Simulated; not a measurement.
## One atom moved along a line in ZrO2

Theory: DFT PBE, scalar-relativistic, plane waves, PAW. Cutoff 420 eV, Γ-centred 6×6×4 k-points, Gaussian smearing of 0.05 eV. No spin polarisation. Energies are free energies at this smearing, counted from the undisturbed cell; pressure is positive in compression.

The starting cell (relaxed at this level; this form isn't the usual structure):

```
CELL_PARAMETERS angstrom
3.62107 0.00000 0.00000
0.00000 3.62107 0.00000
0.00000 0.00000 5.28246
ATOMIC_POSITIONS crystal
Zr 0.00000 0.00000 0.00000
Zr 0.50000 0.50000 0.50000
O 0.00000 0.50000 0.19279
O 0.00000 0.50000 0.69279
O 0.50000 0.00000 0.30721
O 0.50000 0.00000 0.80721
```

Atom 3 (O) is moved by x along the Cartesian unit vector (0.000, 0.000, 1.000); the cell and all other atoms stay fixed.

| x (Å) | ΔE (meV/cell) | force along x on the moved atoms (eV/Å) | pressure (GPa) | gap on the mesh (eV) |
| --- | --- | --- | --- | --- |
| -0.2000 | 253.7 | 2.57 | 3.8 | 3.97 |
| -0.1333 | ? | 1.69 | ? | 4.01 |
| -0.0667 | 27.7 | 0.84 | 1.0 | 4.04 |
| 0.0000 | 0.0 | 0.00 | 0.0 | 4.06 |
| 0.0333 | 6.8 | -0.41 | ? | ? |
| 0.0667 | 27.3 | -0.82 | -0.7 | 3.97 |
| 0.1000 | 61.2 | -1.22 | -0.9 | 3.93 |
| 0.1333 | 108.3 | -1.61 | -1.1 | 3.89 |
| 0.1667 | 168.8 | ? | -1.2 | ? |
| 0.2000 | 242.3 | -2.40 | -1.2 | 3.76 |

**Question.** Give the withheld values.

**Answer.** ΔE (meV/cell) at x (Å) = -0.1333: 111.8; pressure (GPa) at x (Å) = -0.1333: 2.3; pressure (GPa) at x (Å) = 0.0333: -0.4; gap on the mesh (eV) at x (Å) = 0.0333: 4.02; force along x on the moved atoms (eV/Å) at x (Å) = 0.1667: -2.01; gap on the mesh (eV) at x (Å) = 0.1667: 3.83.

Timing: 10 of the runs behind this (PBE single point; inputs of 6 atoms) took 1.1 to 13 s of wall time each (median 8.2 s), on 1 to 2 threads of Arm Neoverse V1 or Intel Xeon Platinum 8488C (Sapphire Rapids). Launch command of the longest: `dft run input.yaml --threads 1 --pin off --max-ram 2560MiB --backend cpu --events-out ev --progress --plain --runs-dir out`. The hosts were shared, and the program was a development build.
